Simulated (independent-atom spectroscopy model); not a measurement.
# Cr₃Te₄: calculated X-ray and electron spectroscopy data

Density 6.296 g/cm³ (from a DFT-relaxed cell); formula mass 666 g/mol; mass fractions Cr 23.4 %, Te 76.6 %.

**X-ray optical constants.** Calculated from Henke scattering factors for independent atoms, n = 1 − δ + iβ; rough below about 100 eV and near edges. The attenuation length counts photoabsorption alone, and no critical angle is given where β exceeds 0.3 δ.

```tsv
hν (eV)	δ	β	attenuation length (μm)	critical angle (°)
91.84	3.638e-02	6.685e-02	0.0161	–
277	5.389e-03	1.904e-03	0.187	–
683	1.136e-03	1.397e-03	0.103	–
2270	1.977e-04	3.319e-05	1.31	1.14
2490	1.636e-04	2.391e-05	1.66	1.04
4510.8	4.351e-05	8.686e-06	2.52	0.534
5414.7	3.432e-05	6.995e-06	2.60	0.475
12398.4	7.181e-06	4.172e-07	19.1	0.217
22162.9	2.214e-06	4.629e-08	96.2	0.121
```

The total electron density is 1.59 per Å³.

**Electron-excited X-ray lines.** Calculated thin-foil intensities (RBEB ionisation, xraylib yields and rates) for an ideal detector. Only a fixed set of main lines is modelled (Kα, Kβ; from Sc Lℓ, Lη, Lα, Lβ1-4,6,15, Lγ1-3; from Gd Mα and Mβ, which are rough), and Siegbahn partners within 80 eV are merged at their weighted mean. Lines under 0.5 % are left out.

Conditions: 300 keV beam, spectrum up to 20 keV.

```
energy (keV)  assignment  relative intensity
       0.500       Cr Lℓ                 6.7
       0.510       Cr Lη                 2.0
       0.572    Cr Lα1,2                41.8
       0.581      Cr Lβ1                13.1
       0.652    Cr Lβ3,4                 2.9
       3.335       Te Lℓ                 3.8
       3.606       Te Lη                 1.3
       3.768    Te Lα1,2               100.0
       4.029      Te Lβ1                45.2
       4.101    Te Lβ3,4                18.6
       4.173      Te Lβ6                0.79
       4.302   Te Lβ2,15                13.3
       4.572      Te Lγ1                 6.1
       4.829    Te Lγ2,3                 3.9
       5.412    Cr Kα1,2                85.7
       5.947    Cr Kβ1,3                11.0
```

**Electron mean free paths.** Computed with TPP-2M (inelastic) and free-atom Dirac partial waves (elastic, transport); the effective attenuation length for overlayers is L = λ(1 − 0.738 ω) with albedo ω = λ/(λ + λ_tr). The TPP-2M gap parameter is set to 0, which shortens the paths if the solid is an insulator. Both formulas are extrapolated above 2 keV.

TPP-2M valence count per formula unit: 42; free-electron plasmon energy 18.1 eV.

```
energy (eV)  inelastic λ (nm)  elastic (nm)  transport (nm)  albedo  attenuation length (nm)
        211             0.708         0.555            1.41   0.335                    0.533
        700              1.55         0.900            3.74   0.293                     1.22
       1000              2.03          1.08            5.59   0.266                     1.63
       1400              2.62          1.28            8.45   0.237                     2.16
       4840              7.13          2.60            46.2   0.134                     6.42
       5000              7.32          2.65            48.4   0.131                     6.61
       8000              10.8          3.58            98.4   0.099                     10.1
      10000              13.1          4.13             138   0.087                     12.3
```

**Photoelectron survey.** Peak areas are calculated for a homogeneous solid (computed cross sections, dipole angular factors, TPP-2M paths, tabulated binding energies of the elements, no chemical shifts). The TPP-2M gap parameter is set to 0, which shortens the paths if the solid is an insulator. At this photon energy non-dipole terms are ignored and TPP-2M is extrapolated. Listed are full shells bound by more than 14 eV, with kinetic energy above 150 eV and area above 1 % of the strongest (a doublet is listed only if both partners pass the cuts on binding and kinetic energy, and then whole if its stronger partner passes 1 %); Auger lines and the 2s levels of N, O and F are left out, and shallow levels are bands in real solids.

Conditions: photon energy 9251.7 eV, 54.7° between source and analyser.

| binding energy (eV) | assignment | relative intensity |
| --- | --- | --- |
| 40.4 | Te 4d5/2 | 1.0 |
| 41.9 | Te 4d3/2 | 0.76 |
| 74.1 | Cr 3s | 1.2 |
| 103.3 | Te 4p | 7.9 |
| 169.4 | Te 4s | 4.4 |
| 573.0 | Te 3d5/2 | 6.4 |
| 574.1 | Cr 2p3/2 | 2.6 |
| 583.4 | Te 3d3/2 | 4.7 |
| 583.8 | Cr 2p1/2 | 1.4 |
| 696.0 | Cr 2s | 7.9 |
| 820.8 | Te 3p3/2 | 24.9 |
| 870.8 | Te 3p1/2 | 14.4 |
| 1006.0 | Te 3s | 19.0 |
| 4341.0 | Te 2p3/2 | 100.0 |
| 4612.0 | Te 2p1/2 | 56.2 |
| 4939.0 | Te 2s | 53.6 |
| 5989.0 | Cr 1s | 49.9 |
